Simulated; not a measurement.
Runs of the program on In2Au. It takes space group Fm-3m (No. 225, cubic). The conventional cell has a = 6.502 Å, b = 6.502 Å, c = 6.502 Å, α = 90.00°, β = 90.00°, γ = 90.00°. Au (site symmetry m-3m) is surrounded by 8 In at 2.82 Å. In (site symmetry -43m) has 4 Au at 2.82 Å as nearest neighbours.

```tsv
task	level	spin	k mesh	cutoff (eV)	smearing	points for each segment of the path	mesh quality	gap on the mesh (eV)	pressure (GPa)
single point	PBE	off	7 × 7 × 7	420	gaussian 0.012 eV	-	not flagged	none	5.6
single point	PBE	off	7 × 7 × 7	420	gaussian 0.015 eV	-	not flagged	none	5.6
single point	PBE	off	7 × 7 × 7	420	gaussian 0.013 eV	-	not flagged	none	5.6
single point	B3LYP	off	4 × 4 × 4	420	fermi-dirac 0.05 eV	-	coarse	none	7.9
single point	PBE	off	7 × 7 × 7	420	gaussian 0.014 eV	-	not flagged	none	5.6
single point	PBE0	off	4 × 4 × 4	420	fermi-dirac 0.05 eV	-	coarse	none	3.0
band structure	r2SCAN	off	7 × 7 × 7	500	fermi-dirac 0.05 eV	14	not flagged	none	2.5
band structure	r2SCAN	SOC, no magnetisation	5 × 5 × 5	500	fermi-dirac 0.05 eV	14	not flagged	none	(a)
```

Alike in all rows: potentials or basis built-in PAW; cell as given.

Q: Estimate the missing entries.

A: (a) 1.3.

Caveats: some runs use coarse meshes; the PAW data sets come from PBE, with cores solved anew for the run's functional, which leaves a small shift of forces and pressure (some runs); the thresholds are loose for stress (some runs); spin-orbit coupling is left out, which moves the levels of the heavy elements (some runs).

A k mesh can miss the band edges, and rows without SOC leave out spin-orbit coupling on Au, In.

A gap of «none» marks a metal or a gap under the smearing width.

Wall time of the runs with 3 atoms in the input: PBE single point (4 runs), 1.1 to 1.9 s each; PBE0 single point, 7.2 s; r2SCAN band structure, 8.1 s; B3LYP single point, 15 s; r2SCAN band structure with spin-orbit coupling, 74 s. They ran on 2 threads of various AMD EPYC, Arm Neoverse and Intel Xeon processors. Each time covers all that its run computed. The hosts were shared, and the program was a development build.
